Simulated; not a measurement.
Relativity in CuCl

```yaml
crystal:
  lattice:
    - [1.90530, 1.10002, 3.05433]
    - [-1.90530, 1.10002, 3.05433]
    - [0.00000, -2.20005, 3.05433]
  atoms:
    - { symbol: Cu, position: [0.01131, 0.01131, 0.01131] }
    - { symbol: Cl, position: [0.75569, 0.75569, 0.75569] }
```

Atoms are numbered in the order listed.

Structure from Materials Project entry mp-22914 (possibly hypothetical), not relaxed further.

One fixed cell is solved with r²SCAN by full-potential LAPW under different relativistic treatments. Pressure is positive in compression.

The runs use a Γ-centred 10×10×10 k mesh, Fermi–Dirac smearing of 0.03 eV, basis error target 1 meV/atom, no spin polarisation.

| setting | P (GPa) | gap over the k mesh and a high-symmetry path (eV) | force Cl2 z (eV/Å) | lowest level at Γ above −25 eV, from the valence-band top or, without a gap, the Fermi level (eV) |
| --- | --- | --- | --- | --- |
| scalar-relativistic | -0.06 | 0.95 | ? | -18.02 |
| non-relativistic | 1.32 | 1.28 | 0.031 | ? |

(1) Give the missing entry: row "non-relativistic", column "lowest level at Γ above −25 eV, from the valence-band top or, without a gap, the Fermi level (eV)".

(2) Fill in "force Cl2 z (eV/Å)" for the row "scalar-relativistic".

## Answers

(1) -17.72.

(2) 0.020.

Of two timed runs behind this (inputs of 2 atoms), the shorter took 28 s of wall time and the longer 60 s, on one thread (processor not recorded). Launch command of the longer: `dft run input.yaml --threads 1 --pin off --max-ram 2048MiB --backend cpu --events-out ev --progress --plain --runs-dir out`. The program was a development build.
